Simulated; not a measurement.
PtSe2 (Sudovikovite):

```
Pt Se
1.0
     3.72400    0.00000    0.00000
    -1.86200    3.22508    0.00000
     0.00000    0.00000    5.06200
Pt Se
1 2
Cartesian
  0.0000 0.0000 0.0000
  1.8620 1.0750 3.7965
  0.0000 2.1501 1.2655
```

* Program: an electronic-structure code
* Task: relaxation of cell and atoms
* Functional: BLYP
* Potentials or basis: built-in PAW
* Cutoff: 420 eV (not typed: the program's choice for these potentials)
* k mesh: 8 × 8 × 5
* Occupations: fermi-dirac, width 0.05 eV
* Spin: no spin polarisation

At the start: volume 20.27 Å³/atom.

Question: How do energy, volume and symmetry change on relaxing?

Answer: It ends after 33 steps and the volume is 38.49 Å³/atom (+90.0 %); space group P-3m1 (No. 164, to 0.05 Å).

Step by step:
| step | energy change (eV) | largest force (eV/Å) | volume (Å³) |
| --- | --- | --- | --- |
| 1 | 0.0000 | 1.0276 | 60.80 |
| 2 | -0.3086 | 0.3541 | 69.69 |
| 3 | -0.3422 | 0.3087 | 73.22 |
| 4 | -0.3794 | 0.1625 | 74.90 |
| 5 | -0.3875 | 0.0172 | 76.05 |
| 6 | -0.3880 | 0.0156 | 75.45 |
| 7 | -0.3881 | 0.0012 | 75.46 |
| 8 | -0.4065 | 0.0061 | 75.46 |
| 9 | -0.4179 | 0.0072 | 77.19 |
| 10 | -0.4313 | 0.0238 | 80.11 |
| 11 | -0.4392 | 0.0198 | 83.03 |
| 12 | -0.4400 | 0.0325 | 86.06 |
| 13 | -0.4407 | 0.0017 | 85.43 |
| 14 | -0.4407 | 0.0074 | 85.24 |
| 15 | -0.4467 | 0.0055 | 85.24 |
| 16 | -0.4497 | 0.0053 | 86.83 |
| 17 | -0.4538 | 0.0271 | 89.95 |
| 18 | -0.4565 | 0.0207 | 92.93 |
| 19 | -0.4562 | 0.0243 | 96.13 |
| 20 | -0.4568 | 0.0078 | 95.06 |
| 21 | -0.4603 | 0.0091 | 95.06 |
| 22 | -0.4617 | 0.0051 | 96.82 |
| 23 | -0.4635 | 0.0060 | 100.14 |
| 24 | -0.4646 | 0.0083 | 102.97 |
| 25 | -0.4646 | 0.0089 | 103.35 |
| 26 | -0.4645 | 0.0005 | 104.73 |
| 27 | -0.4645 | 0.0022 | 104.89 |
| 28 | -0.4669 | 0.0033 | 104.89 |
| 29 | -0.4673 | 0.0012 | 106.09 |
| 30 | -0.4681 | 0.0154 | 109.20 |
| 31 | -0.4685 | 0.0198 | 112.30 |
| 32 | -0.4681 | 0.0008 | 115.48 |
| 33 | -0.4703 | 0.0017 | 115.48 |

Final structure:
```
Pt Se
1.0
     3.82036    0.00000    0.00000
    -1.91018    3.30853    0.00000
     0.00000    0.00000    9.13657
Pt Se
1 2
Direct
  0.00000 0.00000 0.00000
  0.66667 0.33333 0.85443
  0.33333 0.66667 0.14557
```

Caveat: the volume moved by over 15 %; the plane-wave basis is chosen anew once the cell has moved, so the energies of steps on either side of that aren't comparable; the volume moved by +90 % from the deposited cell, more than functionals usually miss; the PAW data sets come from PBE, with cores solved anew for the run's functional, which leaves a small shift of forces and pressure.

Cost: the BLYP cell relaxation behind this (3 atoms in its input) needed 3.3 min on 2 threads of Intel Xeon at 2.5 GHz (Skylake/Cascade Lake), with a peak memory of 0.5 GiB. Launch command: `dft run input.yaml --threads 2 --pin off --max-ram 5632MiB --backend cpu --events-out ev --progress --plain --runs-dir out`. The host was shared, and the program was a development build.
